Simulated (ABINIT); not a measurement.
# TiSe2 (P-3m1) in ABINIT: a series of runs

The runs below take TiSe2 through single point, with PBE, PBEsol.

The COD entry that gives the cell may itself be a prediction, so a difference from it is no test against experiment.

All numbers are computed with ABINIT 10.8.3 (patched build); they aren't measurements. Logs are shortened: lines on timing, memory, paths and dates and some standing lists are left out, and cuts for length are marked. The log counts tension as positive stress, the text compression.

## Step 1: Starting point

The structure is trigonal, space group P-3m1 (No. 164). Conventional cell: a = 3.536 Å, b = 3.536 Å, c = 6.004 Å, α = 90.00°, β = 90.00°, γ = 120.00°. Se (site symmetry 3m) has 3 Ti at 2.55 Å as nearest neighbours. Around Ti (site symmetry -3m) lie 6 Se at 2.55 Å.

## Step 2: Single point, PBE

Input file run.abi:

```
# Pseudopotentials
pp_dirpath "./"
pseudos "Se.upf, Ti.upf"

# Structure
acell 3*1.0 Angstrom
rprim
     3.5360000000     0.0000000000     0.0000000000
    -1.7680000000     3.0622658278     0.0000000000
     0.0000000000     0.0000000000     6.0040000000
ntypat 2
znucl 34 22
natom 3
typat 1 1 2
xred
     0.6666666667     0.3333333333     0.7448000000
     0.3333333333     0.6666666667     0.2552000000
     0.0000000000     0.0000000000     0.0000000000

# Plane-wave basis
ecut 43.0

# k points
kptopt 1
ngkpt 7 7 4
nshiftk 1
shiftk 0.0 0.0 0.0

# Exchange and correlation
ixc 11

# Bands and occupations
nband 27
occopt 3
tsmear 0.05 eV

# SCF cycle
nstep 100
tolvrs 1.0e-10

# Output
iomode 3
prtwf 0
prtden 0
prteig 0
prtebands 0
enunit 2
```

Potentials or basis: PseudoDojo NC SR PBE v0.4.1 standard.

Command:

```sh
> mpirun --bind-to none -np 4 abinit run.abi > log 2>&1
```

run.abo:

```text
.Version 10.8.3 of ABINIT
 Symmetries : space group P-3 m 1 (#164); Bravais hP (primitive hexag.)
================================================================================
 Values of the parameters that define the memory need of the present run
     intxc =       0    ionmov =       0      iscf =       7    lmnmax =       6
     lnmax =       6     mgfft =      72  mpssoang =       3    mqgrid =    3350
     natom =       3  nloc_mem =       1    nspden =       1   nspinor =       1
    nsppol =       1      nsym =      12    n1xccc =    2501    ntypat =       2
    occopt =       3   xclevel =       2
       mpw =        5942          nfft =      115200          nkpt =          28
================================================================================
================================================================================

--------------------------------------------------------------------------------
------------- Echo of variables that govern the present computation ------------
--------------------------------------------------------------------------------
 -outvars: echo values of preprocessed input variables --------
            acell      1.8897261259E+00  1.8897261259E+00  1.8897261259E+00 Bohr
              amu      7.89600000E+01  4.78800000E+01
             ecut      4.30000000E+01 Hartree
           enunit           2
              ixc          11
         kptrlatt        7    0    0      0    7    0      0    0    4
          kptrlen      4.53836626E+01
            natom           3
            nband          27
            ngfft          40      40      72
             nkpt          28
            nstep         100
             nsym          12
           ntypat           2
           occopt           3
           prtden           0
        prtebands           0
           prteig           0
            prtwf           0
            rprim      3.5360000000E+00  0.0000000000E+00  0.0000000000E+00
                      -1.7680000000E+00  3.0622658278E+00  0.0000000000E+00
                       0.0000000000E+00  0.0000000000E+00  6.0040000000E+00
          spgroup         164
           tolvrs      1.00000000E-10
           tsmear      1.83746611E-03 Hartree
            typat      1  1  2
           xangst      1.7680000000E+00  1.0207552759E+00  4.4717792000E+00
                      -6.4524097579E-17  2.0415105519E+00  1.5322208000E+00
                       0.0000000000E+00  0.0000000000E+00  0.0000000000E+00
            xcart      3.3410357906E+00  1.9289479131E+00  8.4504379835E+00
                      -1.2193287295E-16  3.8578958262E+00  2.8954776764E+00
                       0.0000000000E+00  0.0000000000E+00  0.0000000000E+00
             xred      6.6666666667E-01  3.3333333333E-01  7.4480000000E-01
                       3.3333333333E-01  6.6666666667E-01  2.5520000000E-01
                       0.0000000000E+00  0.0000000000E+00  0.0000000000E+00
            znucl       34.00000   22.00000

================================================================================

 chkinp: Checking input parameters for consistency.

================================================================================
== DATASET  1 ==================================================================

--- !DatasetInfo
iteration_state: {dtset: 1, }
dimensions: {natom: 3, nkpt: 28, mband: 27, nsppol: 1, nspinor: 1, nspden: 1, mpw: 5942, }
cutoff_energies: {ecut:  43.0, pawecutdg:  -1.0, }
electrons: {nelect:   4.40000000E+01, charge:   0.00000000E+00, occopt:   3.00000000E+00, tsmear:   1.83746611E-03, }
meta: {optdriver: 0, ionmov: 0, optcell: 0, iscf: 7, paral_kgb: 0, }
...

 Exchange-correlation functional for the present dataset will be:
  GGA: Perdew-Burke-Ernzerhof functional - ixc=11
  J.P.Perdew, K.Burke, M.Ernzerhof, PRL 77, 3865 (1996)

 Real(R)+Recip(G) space primitive vectors, cartesian coordinates (Bohr,Bohr^-1):
 R(1)=  6.6820716  0.0000000  0.0000000  G(1)=  0.1496542  0.0864029  0.0000000
 R(2)= -3.3410358  5.7868437  0.0000000  G(2)=  0.0000000  0.1728058  0.0000000
 R(3)=  0.0000000  0.0000000 11.3459157  G(3)=  0.0000000  0.0000000  0.0881374
 Unit cell volume ucvol=  4.3872505E+02 bohr^3
 Angles (23,13,12)=  9.00000000E+01  9.00000000E+01  1.20000000E+02 degrees

 getcut: wavevector=  0.0000  0.0000  0.0000  ngfft=  40  40  72
         ecut(hartree)=     43.000   => boxcut(ratio)=   2.02791

--- Pseudopotential description ------------------------------------------------
- pspini: atom type   1  psp file is ./Se.upf
12 -101130 2 -1 1214                          pspcod,pspxc,lmax,lloc,mmax
     nproj     2     2     2

- pspini: atom type   2  psp file is ./Ti.upf
12 -101130 2 -1 1586                          pspcod,pspxc,lmax,lloc,mmax
     nproj     2     2     2

   3.24491566E+03                                ecore*ucvol(ha*bohr**3)
--------------------------------------------------------------------------------

================================================================================

--- !BeginCycle
iteration_state: {dtset: 1, }
solver: {iscf: 7, nstep: 100, nline: 4, wfoptalg: 0, }
tolerances: {tolvrs: 1.00E-10, }
...

     iter   Etot(hartree)      deltaE(h)  residm     vres2
 ETOT  1  -300.54493832783    -3.005E+02 2.183E+00 6.245E+02
 ETOT  2  -297.41916068882     3.126E+00 1.281E-01 4.579E+04
 ETOT  3  -301.93824443883    -4.519E+00 4.931E-02 1.457E+02
 ETOT  4  -301.94545934302    -7.215E-03 5.811E-03 7.784E+01
 ETOT  5  -301.94959907969    -4.140E-03 1.294E-03 5.633E+00
 ETOT  6  -301.95015395365    -5.549E-04 4.556E-04 2.541E+00
 ETOT  7  -301.95037826471    -2.243E-04 9.609E-05 1.127E-01
 ETOT  8  -301.95039103427    -1.277E-05 5.611E-05 2.084E-03
 ETOT  9  -301.95039119339    -1.591E-07 1.279E-05 1.280E-04
 ETOT 10  -301.95039120389    -1.051E-08 8.124E-06 5.278E-07
 ETOT 11  -301.95039120398    -8.811E-11 1.889E-06 1.339E-08
 ETOT 12  -301.95039120398     3.297E-12 1.389E-06 1.702E-09
 ETOT 13  -301.95039120398     2.274E-12 2.859E-07 9.860E-11

 At SCF step   13       vres2   =  9.86E-11 < tolvrs=  1.00E-10 =>converged.

 Cartesian components of stress tensor (hartree/bohr^3)
  sigma(1 1)= -3.18631703E-05  sigma(3 2)=  0.00000000E+00
  sigma(2 2)= -3.18631705E-05  sigma(3 1)=  0.00000000E+00
  sigma(3 3)= -8.09228507E-05  sigma(2 1)=  0.00000000E+00

--- !ResultsGS
iteration_state: {dtset: 1, }
comment   : Summary of ground state results
lattice_vectors:
- [  6.6820716,   0.0000000,   0.0000000, ]
- [ -3.3410358,   5.7868437,   0.0000000, ]
- [  0.0000000,   0.0000000,  11.3459157, ]
lattice_lengths: [   6.68207,    6.68207,   11.34592, ]
lattice_angles: [ 90.000,  90.000, 120.000, ] # degrees, (23, 13, 12)
lattice_volume:   4.3872505E+02
convergence: {deltae:  2.274E-12, res2:  9.860E-11, residm:  2.859E-07, diffor: null, }
etotal    :  -3.01950391E+02
entropy   :   0.00000000E+00
fermie    :   2.03268718E-01
cartesian_stress_tensor: # hartree/bohr^3
- [ -3.18631703E-05,   0.00000000E+00,   0.00000000E+00, ]
- [  0.00000000E+00,  -3.18631705E-05,   0.00000000E+00, ]
- [  0.00000000E+00,   0.00000000E+00,  -8.09228507E-05, ]
pressure_GPa:   1.4186E+00
xred      :
- [  6.6667E-01,   3.3333E-01,   7.4480E-01, Se]
- [  3.3333E-01,   6.6667E-01,   2.5520E-01, Se]
- [  0.0000E+00,   0.0000E+00,   0.0000E+00, Ti]
cartesian_forces: # hartree/bohr
- [ -2.14915006E-28,  -1.24081236E-28,  -1.63568764E-03, ]
- [  1.07457503E-28,   8.06528037E-28,   1.63568764E-03, ]
- [  1.07457503E-28,  -6.82446800E-28,  -0.00000000E+00, ]
force_length_stats: {min:   6.90855086E-28, max:   1.63568764E-03, mean:   1.09045842E-03, }
...

 Integrated electronic density in atomic spheres:
 ------------------------------------------------
 Atom  Sphere_radius  Integrated_density
    1        2.00000         13.24980239
    2        2.00000         13.24980239
    3        2.00000          9.45202881
================================================================================

 ----iterations are completed or convergence reached----

 Mean square residual over all n,k,spin=   75.062E-11; max=  28.590E-08
 reduced coordinates (array xred) for    3 atoms
       0.666666666667      0.333333333333      0.744800000000
       0.333333333333      0.666666666667      0.255200000000
       0.000000000000      0.000000000000      0.000000000000
 rms dE/dt=  8.7485E-03; max dE/dt=  1.8558E-02; dE/dt below (all hartree)
    1       0.000000000000     -0.000000000000      0.018558373964
    2       0.000000000000     -0.000000000000     -0.018558373964
    3       0.000000000000      0.000000000000      0.000000000000

 cartesian coordinates (angstrom) at end:
    1      1.76800000000000     1.02075527593333     4.47177920000000
    2     -0.00000000000000     2.04151055186667     1.53222080000000
    3      0.00000000000000     0.00000000000000     0.00000000000000

 cartesian forces (hartree/bohr) at end:
    1     -0.00000000000000    -0.00000000000000    -0.00163568763596
    2      0.00000000000000     0.00000000000000     0.00163568763596
    3      0.00000000000000    -0.00000000000000    -0.00000000000000
 frms,max,avg= 7.7107055E-04 1.6356876E-03   0.000E+00  0.000E+00  0.000E+00 h/b

 cartesian forces (eV/Angstrom) at end:
    1     -0.00000000000000    -0.00000000000000    -0.08411044004343
    2      0.00000000000000     0.00000000000000     0.08411044004343
    3      0.00000000000000    -0.00000000000000    -0.00000000000000
 frms,max,avg= 3.9650042E-02 8.4110440E-02   0.000E+00  0.000E+00  0.000E+00 e/A
 length scales=  1.889726125908  1.889726125908  1.889726125908 bohr
              =  1.000000000000  1.000000000000  1.000000000000 angstroms
 Fermi (or HOMO) energy (hartree) =   0.20327   Average Vxc (hartree)=  -0.38803
 Eigenvalues (hartree) for nkpt=  28  k points:
 kpt#   1, nband= 27, wtk=  0.00510, kpt=  0.0000  0.0000  0.0000 (reduced coord)
  -1.91404   -1.53867   -1.53867   -1.53866   -1.53866   -1.53813   -1.53813   -1.53810
  -1.53810   -1.53778   -1.53777   -1.04070   -1.04027   -1.04027   -0.31087   -0.25835
   0.00611    0.11752    0.11752    0.20925    0.21962    0.21962    0.21980    0.21980
   0.22675    0.32469    0.32469
      occupation numbers for kpt#   1
   2.00000    2.00000    2.00000    2.00000    2.00000    2.00000    2.00000    2.00000
   2.00000    2.00000    2.00000    2.00000    2.00000    2.00000    2.00000    2.00000
   2.00000    2.00000    2.00000    0.07424    0.00027    0.00027    0.00025    0.00025
   0.00001    0.00000    0.00000
 prteigrs : prtvol=0 or 1, do not print more k-points.

 Fermi (or HOMO) energy (eV) =   5.53122   Average Vxc (eV)= -10.55881
 Eigenvalues (   eV  ) for nkpt=  28  k points:
 kpt#   1, nband= 27, wtk=  0.00510, kpt=  0.0000  0.0000  0.0000 (reduced coord)
 -52.08373  -41.86940  -41.86940  -41.86919  -41.86919  -41.85456  -41.85456  -41.85390
 -41.85390  -41.84519  -41.84473  -28.31897  -28.30720  -28.30720   -8.45918   -7.03018
   0.16619    3.19775    3.19775    5.69401    5.97607    5.97607    5.98102    5.98102
   6.17012    8.83514    8.83514
 prteigrs : prtvol=0 or 1, do not print more k-points.

--- !EnergyTerms
iteration_state     : {dtset: 1, }
comment             : Components of total free energy in Hartree
kinetic             :  1.80116075042929E+02
hartree             :  8.61398160280809E+01
xc                  : -5.71635260459979E+01
Ewald energy        : -1.69144150601064E+02
psp_core            :  7.39623979687647E+00
local_psp           : -2.43796861530337E+02
non_local_psp       : -1.05497651487832E+02
internal            : -3.01950058797345E+02
'-kT*entropy'       : -3.32406631717616E-04
total_energy        : -3.01950391203977E+02
total_energy_eV     : -8.21648872217647E+03
band_energy         : -4.06664983329308E+01
...

 Cartesian components of stress tensor (hartree/bohr^3)
  sigma(1 1)= -3.18631703E-05  sigma(3 2)=  0.00000000E+00
  sigma(2 2)= -3.18631705E-05  sigma(3 1)=  0.00000000E+00
  sigma(3 3)= -8.09228507E-05  sigma(2 1)=  0.00000000E+00

-Cartesian components of stress tensor (GPa)         [Pressure=  1.4186E+00 GPa]
- sigma(1 1)= -9.37446835E-01  sigma(3 2)=  0.00000000E+00
- sigma(2 2)= -9.37446841E-01  sigma(3 1)=  0.00000000E+00
- sigma(3 3)= -2.38083247E+00  sigma(2 1)=  0.00000000E+00

== END DATASET(S) ==============================================================
================================================================================

 -outvars: echo values of variables after computation  --------
            acell      1.8897261259E+00  1.8897261259E+00  1.8897261259E+00 Bohr
           etotal     -3.0195039120E+02
            fcart     -2.1491500576E-28 -1.2408123643E-28 -1.6356876360E-03
                       1.0745750288E-28  8.0652803677E-28  1.6356876360E-03
                       1.0745750288E-28 -6.8244680034E-28 -0.0000000000E+00
            rprim      3.5360000000E+00  0.0000000000E+00  0.0000000000E+00
                      -1.7680000000E+00  3.0622658278E+00  0.0000000000E+00
                       0.0000000000E+00  0.0000000000E+00  6.0040000000E+00
           strten     -3.1863170283E-05 -3.1863170483E-05 -8.0922850702E-05
                       0.0000000000E+00  0.0000000000E+00  0.0000000000E+00
           xangst      1.7680000000E+00  1.0207552759E+00  4.4717792000E+00
                      -6.4524097579E-17  2.0415105519E+00  1.5322208000E+00
                       0.0000000000E+00  0.0000000000E+00  0.0000000000E+00
             xred      6.6666666667E-01  3.3333333333E-01  7.4480000000E-01
                       3.3333333333E-01  6.6666666667E-01  2.5520000000E-01
                       0.0000000000E+00  0.0000000000E+00  0.0000000000E+00
 Calculation completed.
```

Wall time 52 s (4 MPI ranks of Arm Neoverse V1, shared host); peak memory 0.4 GiB.

What came out:

| Item | Value |
| --- | --- |
| Free energy | -8216.4887 eV |
| Pressure | 1.4 GPa |
| Largest force | 0.084 eV/Å |
| Band gap on the k mesh | none (metal or under the smearing width) |
| Valence electrons inside the program's atomic spheres | Se 13.25; Ti 9.45 |

Forces in eV/Å, atoms in the order of the input:
```
Se   0.000  0.000 -0.084
Se   0.000  0.000  0.084
Ti   0.000  0.000  0.000
```

Caveat: this functional lacks dispersion, which binds the layers, so the pressure and a relaxed spacing across them are unreliable.

[end of part 1 of 2]
